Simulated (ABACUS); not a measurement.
# BaZn2As2 (I4/mmm) in ABACUS: a series of runs, part 2 of 3

ABACUS 3.10.1. Earlier steps stand in the parts before.

**3. Band structure, PBEsol**

File INPUT:

```
INPUT_PARAMETERS
suffix              BaZn2As2
calculation         nscf
basis_type          pw
pseudo_dir          ./
symmetry            -1
dft_functional      pbesol
ecutwfc             84.0
pseudo_rcut         7
nspin               1
nbands              42
ks_solver           dav
smearing_method     fd
smearing_sigma      0.00367493
scf_thr             1e-08
scf_nmax            100
mixing_type         broyden
mixing_beta         0.7
init_chg            file
pw_diag_thr         1e-07
out_band            1
kpar                4
```

File STRU:

```
ATOMIC_SPECIES
Ba 137.3270 Ba_ONCV_PBE-1.2.upf
As 74.9216 As_ONCV_PBE-1.2.upf
Zn 65.3800 Zn_ONCV_PBE-1.2.upf

LATTICE_CONSTANT
1.8897261246

LATTICE_VECTORS
-2.0537858600 2.0537858600 6.8109733400
2.0537858600 -2.0537858600 6.8109733400
2.0537858600 2.0537858600 -6.8109733400

ATOMIC_POSITIONS
Direct

Ba
0.0
1
0.0000000000 0.0000000000 0.0000000000 1 1 1

As
0.0
2
0.3613891200 0.3613891200 0.0000000000 1 1 1
0.6386108800 0.6386108800 0.0000000000 1 1 1

Zn
0.0
2
0.2500000000 0.7500000000 0.5000000000 1 1 1
0.7500000000 0.2500000000 0.5000000000 1 1 1
```

File KPT:

```
K_POINTS
13
Line
0.00000000 0.00000000 0.00000000 6 // G
-0.50000000 0.50000000 0.00000000 6 // X
-0.50000000 0.50000000 -0.04546341 6 // Y
-0.27273170 0.27273170 -0.27273170 6 // S
0.00000000 0.00000000 0.00000000 6 // G
0.50000000 0.50000000 -0.50000000 6 // Z
0.27273170 0.72726830 -0.72726830 6 // S1
0.00000000 0.50000000 -0.50000000 6 // N
-0.25000000 0.75000000 -0.25000000 6 // P
0.04546341 0.95453659 -0.50000000 6 // Y1
0.50000000 0.50000000 -0.50000000 1 // Z
-0.50000000 0.50000000 0.00000000 6 // X
-0.25000000 0.75000000 -0.25000000 1 // P
```

Potentials or basis: SG15 ONCV 1.2 PBE, plane waves.

Started as:

```console
OMP_NUM_THREADS=1 mpirun -np 4 abacus > log
```

running log:

```text
ABACUS v3.10.1

               Atomic-orbital Based Ab-initio Computation at UStc

 ------------------------------------------------------------------------------------

 READING GENERAL INFORMATION
                           global_out_dir = OUT.BaZn2As2/
                           global_in_card = INPUT
                               pseudo_dir = ./
                              orbital_dir =
                                    DSIZE = 4
                                    GSIZE = 1

 READING UNITCELL INFORMATION
                                    ntype = 3
                  lattice constant (Bohr) = 1.88973
              lattice constant (Angstrom) = 1

 READING ATOM TYPE 1
                               atom label = Ba
                      L=0, number of zeta = 1
                      L=1, number of zeta = 1
                      L=2, number of zeta = 1
             number of atom for this type = 1

 READING ATOM TYPE 2
                               atom label = As
                      L=0, number of zeta = 1
                      L=1, number of zeta = 1
                      L=2, number of zeta = 1
             number of atom for this type = 2

 READING ATOM TYPE 3
                               atom label = Zn
                      L=0, number of zeta = 1
                      L=1, number of zeta = 1
                      L=2, number of zeta = 1
             number of atom for this type = 2

                        TOTAL ATOM NUMBER = 5
DIRECT COORDINATES
    atom                   x                   y                   z     mag                  vx                  vy                  vz
taud_Ba1            0.0000000000        0.0000000000        0.0000000000  0.0000        0.0000000000        0.0000000000        0.0000000000
taud_As1            0.3613891200        0.3613891200        0.0000000000  0.0000        0.0000000000        0.0000000000        0.0000000000
taud_As2            0.6386108800        0.6386108800        0.0000000000  0.0000        0.0000000000        0.0000000000        0.0000000000
taud_Zn1            0.2500000000        0.7500000000        0.5000000000  0.0000        0.0000000000        0.0000000000        0.0000000000
taud_Zn2            0.7500000000        0.2500000000        0.5000000000  0.0000        0.0000000000        0.0000000000        0.0000000000

                          Volume (Bohr^3) = 775.49
                             Volume (A^3) = 114.916

 Lattice vectors: (Cartesian coordinate: in unit of a_0)
             -2.05379            +2.05379            +6.81097
             +2.05379            -2.05379            +6.81097
             +2.05379            +2.05379            -6.81097
 Reciprocal vectors: (Cartesian coordinate: in unit of 2 pi/a_0)
                   +0           +0.243453          +0.0734109
            +0.243453                  +0          +0.0734109
            +0.243453           +0.243453                  +0
 The esolver type has been set to : ksdft_pw

                PAO radial cut off (Bohr) = 7

 Read in pseudopotential file is Ba_ONCV_PBE-1.2.upf
                     pseudopotential type = NC
          exchange-correlation functional = PBE
                 nonlocal core correction = 0
                        valence electrons = 10
                                     lmax = 3
                           number of zeta = 0
                     number of projectors = 8
                           L of projector = 0
                           L of projector = 0
                           L of projector = 1
                           L of projector = 1
                           L of projector = 2
                           L of projector = 2
                           L of projector = 3
                           L of projector = 3
 XC functional updated to : pbesol
          exchange-correlation functional = PBESOL
                PAO radial cut off (Bohr) = 7

 Read in pseudopotential file is As_ONCV_PBE-1.2.upf
                     pseudopotential type = NC
          exchange-correlation functional = PBE
                 nonlocal core correction = 0
                        valence electrons = 5
                                     lmax = 2
                           number of zeta = 0
                     number of projectors = 6
                           L of projector = 0
                           L of projector = 0
                           L of projector = 1
                           L of projector = 1
                           L of projector = 2
                           L of projector = 2
 XC functional updated to : pbesol
          exchange-correlation functional = PBESOL
                PAO radial cut off (Bohr) = 7

 Read in pseudopotential file is Zn_ONCV_PBE-1.2.upf
[... 43 lines left out ...]

 SETUP PLANE WAVES FOR CHARGE/POTENTIAL
                    number of plane waves = 80607
                         number of sticks = 3767

 PARALLEL PW FOR CHARGE/POTENTIAL
     PROC   COLUMNS(POT)             PW
        1           3767          80607
 --------------- sum -------------------
        1           3767          80607
                            number of |g| = 4749
                                  max |g| = 30.3733
                                  min |g| = 0

----------- Double Check Mixing Parameters Begin ------------
mixing_type: broyden
mixing_beta: 0.7
mixing_gg0: 1
mixing_gg0_min: 0.1
mixing_ndim: 8
----------- Double Check Mixing Parameters End ------------

 SETUP K-POINTS
                                    nspin = 1
                                   nkstot = 68
K-POINTS DIRECT COORDINATES
 KPOINTS    DIRECT_X    DIRECT_Y    DIRECT_Z  WEIGHT
       1  0.00000000  0.00000000  0.00000000  1.0000
       2 -0.08333333  0.08333333  0.00000000  1.0000
       3 -0.16666667  0.16666667  0.00000000  1.0000
       4 -0.25000000  0.25000000  0.00000000  1.0000
       5 -0.33333333  0.33333333  0.00000000  1.0000
       6 -0.41666667  0.41666667  0.00000000  1.0000
[... 22 lines left out ...]
      29  0.33333333  0.33333333 -0.33333333  1.0000
      30  0.41666667  0.41666667 -0.41666667  1.0000
[... 38 further k points ...]

           k-point number in this process = 17
       minimum distributed K point number = 17

[... K-POINTS CARTESIAN COORDINATES: 17 rows ...]

[... K-POINTS DIRECT COORDINATES: 17 rows ...]

 SETUP PLANE WAVES FOR WAVE FUNCTIONS
     energy cutoff for wavefunc (unit:Ry) = 84
              fft grid for wave functions = [ 81, 81, 81 ]
                    number of plane waves = 12023
                         number of sticks = 1059

 PARALLEL PW FOR WAVE FUNCTIONS
     PROC   COLUMNS(POT)             PW
        1           1059          12023
 --------------- sum -------------------
        1           1059          12023

 SETUP NONLOCAL PSEUDOPOTENTIALS IN PLANE WAVE BASIS
 Ba non-local projectors:
 projector 1 L=0
 projector 2 L=0
 projector 3 L=1
 projector 4 L=1
 projector 5 L=2
 projector 6 L=2
 projector 7 L=3
 projector 8 L=3
 As non-local projectors:
 projector 1 L=0
 projector 2 L=0
 projector 3 L=1
 projector 4 L=1
 projector 5 L=2
 projector 6 L=2
 Zn non-local projectors:
 projector 1 L=0
 projector 2 L=0
 projector 3 L=1
 projector 4 L=1
 projector 5 L=2
 projector 6 L=2
      TOTAL NUMBER OF NONLOCAL PROJECTORS = 104

 Init Non-Local PseudoPotential table :
 Init Non-Local-Pseudopotential done.

                                     npwx = 10108

 -------------------------------------------
 NONSELF-CONSISTENT
 -------------------------------------------

                                 init_chg = file
 try to read charge from file
 Read in the charge density: OUT.BaZn2As2//BaZn2As2-CHARGE-DENSITY.restart

 PW ALGORITHM --------------- ION=   1  ELEC=   1--------------------------------

 k(1/68) Iter steps (avg)=50 threshold=1e-07

 k(2/68) Iter steps (avg)=43 threshold=1e-07

 k(3/68) Iter steps (avg)=29 threshold=1e-07

 k(4/68) Iter steps (avg)=32 threshold=1e-07

 k(5/68) Iter steps (avg)=32 threshold=1e-07
 k(6/68) Iter steps (avg)=32 threshold=1e-07
 k(7/68) Iter steps (avg)=32 threshold=1e-07
 k(8/68) Iter steps (avg)=33 threshold=1e-07
 k(9/68) Iter steps (avg)=33 threshold=1e-07
 k(10/68) Iter steps (avg)=33 threshold=1e-07
 k(11/68) Iter steps (avg)=33 threshold=1e-07
 k(12/68) Iter steps (avg)=33 threshold=1e-07
 k(13/68) Iter steps (avg)=32 threshold=1e-07
 k(14/68) Iter steps (avg)=35 threshold=1e-07
 k(15/68) Iter steps (avg)=33 threshold=1e-07
 k(16/68) Iter steps (avg)=31 threshold=1e-07
 k(17/68) Iter steps (avg)=46 threshold=1e-07
[... levels at 17 k points of this process ...]

 Density error is 0.00000000000
                          Error Threshold = 1.00000000000e-07
----------------------------------------------------------
     Energy           Rydberg                 eV
----------------------------------------------------------
 E_KohnSham     -876.8608327123      -11930.3036779118
 E_KS(sigma->0) -876.8603557278      -11930.2971882054
 E_Harris       -876.8608327123      -11930.3036779118
 E_band         -90.1652457758       -1226.7611041212
 E_one_elec     -850.2469808564      -11568.2036469433
 E_Hartree      436.1404240522       5933.9948952461
 E_xc           -85.6592379027       -1165.4537218146
 E_Ewald        -377.0940840365      -5130.6282249873
 E_entropy(-TS) -0.0009539689        -0.0129794127
 E_descf        0.0000000000         0.0000000000
 E_exx          0.0000000000         0.0000000000
 E_Fermi        0.7352722740         10.0038925083
----------------------------------------------------------

 charge density convergence is achieved
 final etot is -11930.303678 eV
 EFERMI = 10.003892508 eV

 STATE ENERGY(eV) AND OCCUPATIONS    NSPIN == 1
 1/17 kpoint (Cartesian) = 0.0000 0.0000 0.0000 (10065 pws)
       1       -116.352      0.0294118
       2       -116.351      0.0294118
       3       -70.3475      0.0294118
       4       -70.3475      0.0294118
       5       -70.3418      0.0294118
       6       -70.3418      0.0294118
[... 254 lines left out ...]
      41        17.2589    2.83099e-65
      42        17.3905    2.03861e-66

[... levels at 11 further k points ...]

 --------------------------------------------
 !FINAL_ETOT_IS -11930.30367791179 eV
 --------------------------------------------

 Output bands in file: OUT.BaZn2As2/BANDS_1.dat
```

It took 2.3 min on 4 MPI ranks of AMD EPYC 9R45 (Zen 5), shared host; peak memory 1.4 GiB.

Levels at the corners of the path, in eV from the Fermi level:
```tsv
point	band 27	band 28	band 29	band 30	band 31	band 32	band 33	band 34
Γ	-2.42	-0.03	-0.03	0.20	0.31	0.64	1.25	2.12
X	-3.66	-3.29	-2.62	-2.24	1.09	1.62	2.83	3.59
Y	-3.64	-3.25	-2.66	-2.25	1.22	1.76	2.80	3.62
S	-1.98	-1.29	-1.09	-0.50	0.61	1.56	1.98	2.98
Γ	-2.42	-0.03	-0.03	0.20	0.31	0.64	1.25	2.12
Z	-2.23	-2.23	-0.34	-0.34	-0.21	0.80	2.07	3.25
S1	-1.98	-1.29	-1.09	-0.50	0.61	1.56	1.98	2.98
N	-1.71	-1.61	-1.17	-0.67	0.93	1.76	2.33	2.80
P	-3.61	-2.95	-2.95	-2.35	1.92	2.07	2.16	2.16
Y1	-3.64	-3.25	-2.66	-2.25	1.22	1.76	2.80	3.62
Z	-2.23	-2.23	-0.34	-0.34	-0.21	0.80	2.07	3.25
X	-3.66	-3.29	-2.62	-2.24	1.09	1.62	2.83	3.59
P	-3.61	-2.95	-2.95	-2.35	1.92	2.07	2.16	2.16
```

Caveat: the density is read from an earlier self-consistent run, whose mesh may be coarse; spin-orbit coupling is left out, which moves the levels of the heavy elements.

(Continued in part 3 of 3.)
